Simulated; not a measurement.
**NiSe (Sederholmite): equation of state with PBEsol**

The system is NiSe (Sederholmite).

```
CELL_PARAMETERS angstrom
3.66130 0.00000 0.00000
-1.83065 3.17078 0.00000
0.00000 0.00000 5.35620
ATOMIC_POSITIONS crystal
Se 0.66667 0.33333 0.75000
Se 0.33333 0.66667 0.25000
Ni 0.00000 0.00000 0.50000
Ni 0.00000 0.00000 0.00000
```

```
Program             : unnamed code
Task                : equation of state
Functional          : PBEsol
Potentials or basis : built-in PAW
Cutoff              : 420 eV
Density cutoff      : 1680 eV
k mesh              : 8 × 8 × 5
Occupations         : fermi-dirac, width 0.05 eV
Spin                : non-collinear spin, ferromagnetic start, spin-orbit coupling
Starting moments    : [[0.0, 0.0, 0.0], [0.0, 0.0, 0.0], [0.0, 0.0, 1.0], [0.0, 0.0, 1.0]] μB
```

```json
{"Equilibrium volume": "14.76 Å³/atom", "Bulk modulus at fixed shape and positions": "137 GPa", "Pressure derivative of the bulk modulus": "4.8"}
```

Energy against volume, from the lowest point:
| volume (Å³/atom) | energy (meV/atom) |
| --- | --- |
| 14.613 | 0.00 |
| 14.923 | 0.07 |
| 15.234 | 5.41 |
| 15.545 | 15.41 |
| 15.856 | 29.53 |
| 16.167 | 47.29 |
| 16.478 | 68.27 |

All runs of the series together: 9.7 min on 2 threads of Intel(R) Xeon(R) Processor @ 2.50GHz (Skylake/Cascade Lake), with other jobs on the host.

Caveat: the cell was scaled at fixed shape and fractional positions, which overstates the stiffness of a crystal with free parameters, most of all of layers and chains.
